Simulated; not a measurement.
## ZnS with Cl replacing S — gradients around a point defect

Defect: Cl replacing S, cell charge +1, 32 atoms; a supercell of ZnS (wurtzite type, P6_3mc) built from a structure deposited in the COD, with all atoms left at the host's positions.

Space group P3m1 (No. 156); a = 7.6220, c = 12.4680 Å, γ = 120.00°.

| site | Wyckoff | site symmetry | x | y | z |
| --- | --- | --- | --- | --- | --- |
| Zn1 | 1a | 3m. | 0.0000 | 0.0000 | 0.0000 |
| Zn2 | 1a | 3m. | 0.0000 | 0.0000 | 0.5000 |
| Zn3 | 3d | .m. | 0.0000 | 0.5000 | 0.0000 |
| Zn4 | 3d | .m. | 0.0000 | 0.5000 | 0.5000 |
| Zn9 | 3d | .m. | 0.1667 | 0.8333 | 0.2500 |
| Zn10 | 3d | .m. | 0.1667 | 0.8333 | 0.7500 |
| Zn15 | 1c | 3m. | 0.6667 | 0.3333 | 0.2500 |
| Zn16 | 1c | 3m. | 0.6667 | 0.3333 | 0.7500 |
| Cl | 1a | 3m. | 0.0000 | 0.0000 | 0.1925 |
| S18 | 1a | 3m. | 0.0000 | 0.0000 | 0.6925 |
| S19 | 3d | .m. | 0.0000 | 0.5000 | 0.1925 |
| S20 | 3d | .m. | 0.0000 | 0.5000 | 0.6925 |
| S25 | 3d | .m. | 0.1667 | 0.8333 | 0.4425 |
| S26 | 3d | .m. | 0.1667 | 0.8333 | 0.9425 |
| S31 | 1c | 3m. | 0.6667 | 0.3333 | 0.4425 |
| S32 | 1c | 3m. | 0.6667 | 0.3333 | 0.9425 |

One atom of each set is listed.

Computed with an electronic-structure code: DFT, PBE, plane waves and PAW, scalar-relativistic, 420 eV cutoff, Γ-centred 3×3×2 k-points, Fermi–Dirac smearing 0.01 eV, cell charge +1.

Conventions: |V_zz| ≥ |V_yy| ≥ |V_xx|, η = (V_xx − V_yy)/V_zz, C_Q = eQV_zz/h.

Moments used: Q(35Cl) = -81.12 mb; Q(67Zn) = 122.0 mb; Q(33S) = -69.40 mb.

The last gradient column comes from a run on the pure host: its own cell of 4 atoms at the same lattice, PBE, 10×10×6 k-points, atoms as given. Small differences can come from the two k-meshes. The host run has forces up to 0.3 eV/Å, so its positions are off equilibrium and its gradients hang on them.

Problem. List the sites by distance from the defect with their parameters.

Solution. The run is not spin-polarised.

```csv
site,atoms alike,distance (Å),V_zz (10²¹ V/m²),η,C_Q (MHz),V_zz (η) in the pure host
Cl,1,0.00,-2.23,0.00,4.38,S -0.62 (0.00)
Zn9,3,2.31,5.27,0.24,15.6,1.82 (0.00)
Zn1,1,2.40,7.96,0.00,23.5,1.82 (0.00)
S19,3,3.81,3.27,0.61,-5.48,-0.62 (0.00)
S25,3,3.82,1.76,0.15,-2.96,-0.62 (0.00)
S26,3,3.82,1.78,0.46,-2.99,-0.62 (0.00)
Zn2,1,3.83,1.44,0.00,4.25,1.82 (0.00)
Zn15,1,4.46,0.91,0.00,2.67,1.82 (0.00)
Zn3,3,4.50,2.41,0.14,7.10,1.82 (0.00)
S31,1,5.39,-0.10,0.00,0.175,-0.62 (0.00)
S32,1,5.39,-0.87,0.00,1.46,-0.62 (0.00)
Zn4,3,5.41,1.39,0.26,4.11,1.82 (0.00)
Zn16,1,7.06,2.13,0.00,6.27,1.82 (0.00)
S20,3,7.31,-0.11,0.34,0.191,-0.62 (0.00)
```

The nearest sites are listed, then the nearest (where missing) and the farthest of each element: 14 of 16 sites, with |V_zz| up to 2.65 on the others.

Against the pure host, among the host's own atoms, the gradient tensor moves most on Zn1 at 2.40 Å, by 6.14 along its most changed direction (V_zz from 1.82 to 7.96); on S20, the farthest listed (7.31 Å), it moves by 0.69. On Zn9, S19, S26 and S20 the largest value lies along another axis than in the host, so the two V_zz can't be compared directly. On S25 the defect's part outweighs the host's, and V_zz turns sign along the same axis.

The impurity has 4 Zn at 2.31–2.40 Å.

The defect repeats with the cell of 32 atoms, so it feels its images. S19, Zn15, Zn3, S31, S32, Zn4 and Zn16 and others lie about as near to a second image as to the first, so V_zz and η there (zeros too) aren't those beside a lone defect. A uniform background compensates the cell's charge. The neighbours have not yet relaxed around the defect (largest force 1.6 eV/Å), and relaxing can change the values around it severalfold.

Time and hardware: of two timed runs behind this (inputs of 4 to 32 atoms), the shorter needed 22 s of wall time and the longer 2.2 min, on one thread of Arm Neoverse N1 or Arm Neoverse V2. Launch command: `dft run input.yaml --threads 1 --pin off --max-ram 3072MiB --backend cpu --events-out ev --progress --plain --runs-dir out`. The machines were shared with other jobs. The program was a development build.
